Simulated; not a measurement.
Input and command of a calculation (plane waves; scalar-relativistic PAW potentials unless the input names others):

```yaml
crystal:
  lattice:
    - [4.7360023065, 0.0, 0.0]
    - [0.0, 4.7360023065, 0.0]
    - [0.0, 0.0, 5.0465802287]
  atoms:
    - { symbol: Xx, position: [0.5, 0.5, 0.5] }
    - { symbol: C, position: [0.0, 0.0, 0.0] }
    - { symbol: O, position: [0.3253334346, 0.6746665654, 0.5] }
    - { symbol: O, position: [0.6746665654, 0.3253334346, 0.5] }
    - { symbol: O, position: [0.1746665654, 0.1746665654, 0.0] }
    - { symbol: O, position: [0.8253334346, 0.8253334346, 0.0] }
basis:
  ecutwfc: 420
kpoints:
  mp_grid: { grid: [6, 6, 6] }
hamiltonian:
  xc: pbe
scf:
  occupations: { method: gaussian, width: 0.02 }
  max_iter: 60
output:
  forces: true
  eigenvalues: true
  stress: true
```

```bash
dft run input.yaml --threads 1 --pin off --max-ram 2560MiB --backend cpu --events-out ev --progress --plain --runs-dir out
```

Task: What is wrong with this input?

Result: The program refuses it, because of an unknown element (crystal.atoms[0].symbol: "C" → "Xx"). With the sound run's settings it is accepted.

Abridged log:
```
Error: YAML parse error: error: line 7 column 17: `Xx` is not an element symbol (H … Og, case-exact)
 --> <input>:7:17
  |
5 |     - [0.0, 0.0, 5.0465802287]
6 |   atoms:
7 |     - { symbol: Xx, position: [0.5, 0.5, 0.5] }
  |                 ^ `Xx` is not an element symbol (H … Og, case-exact)
8 |     - { symbol: C, position: [0.0, 0.0, 0.0] }
9 |     - { symbol: O, position: [0.3253334346, 0.6746665654, 0.5] }
  |
```